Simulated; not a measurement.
The system is Fe3Ge.

```
CELL_PARAMETERS angstrom
3.66050 0.00000 0.00000
0.00000 3.66050 0.00000
0.00000 0.00000 3.66050
ATOMIC_POSITIONS crystal
Ge 0.00000 0.00000 0.00000
Fe 0.50000 0.00000 0.50000
Fe 0.50000 0.50000 0.00000
Fe 0.00000 0.50000 0.50000
```

The cell comes from a database or a generator and needn't be the stable form of this composition.

Base run:

| Item | Value |
| --- | --- |
| Program | unnamed code |
| Functional | PBEsol |
| Potentials or basis | built-in PAW |
| Cutoff | 420 eV (not typed: the program's choice for these potentials) |
| k mesh | 6 × 6 × 6 |
| Occupations | fermi-dirac, width 0.05 eV |
| Spin | collinear spin, ferromagnetic start |
| Starting moments | [0.0, 1.5, 1.5, 1.5] μB |
| Fixed moment | 4.5 μB |

Its results: pressure -18.3 GPa; site moments Ge -0.09; Fe +1.54 μB.

**Question.** After a change of settings the same cell gave: pressure 122.8 GPa; site moments Ge +1.04; Fe +4.75 μB. Which change was it?
A. fixed moment from 4.5 μB to 2.2 μB; moments at the start from [0.0, 1.5, 1.5, 1.5] to [0.0, 0.73, 0.73, 0.73]
B. fixed moment from 4.5 μB to 18 μB; moments at the start from [0.0, 1.5, 1.5, 1.5] to [0.0, 6.0, 6.0, 6.0]
C. fixed moment from 4.5 μB to 11.2 μB; moments at the start from [0.0, 1.5, 1.5, 1.5] to [0.0, 3.73, 3.73, 3.73]
D. fixed moment from 4.5 μB to 6.8 μB; moments at the start from [0.0, 1.5, 1.5, 1.5] to [0.0, 2.27, 2.27, 2.27]

**Answer.** B.

Caveats: the total moment is fixed, so each spin has its own Fermi level; the PAW data sets come from PBE, with cores solved anew for the run's functional, which leaves a small shift of forces and pressure; the thresholds are loose for stress; the pressure on the cell as given is tens of GPa (some runs).

Cost: 7 timed runs behind this (PBEsol single point; inputs of 4 atoms) took 3.2 to 4.3 s of wall time each (median 3.4 s), on 2 threads of Arm Neoverse V2. Launch command: `dft run input.yaml --threads 2 --pin off --max-ram 5632MiB --backend cpu --events-out ev --progress --plain --runs-dir out`. The hosts were shared with other jobs. The program was a development build.
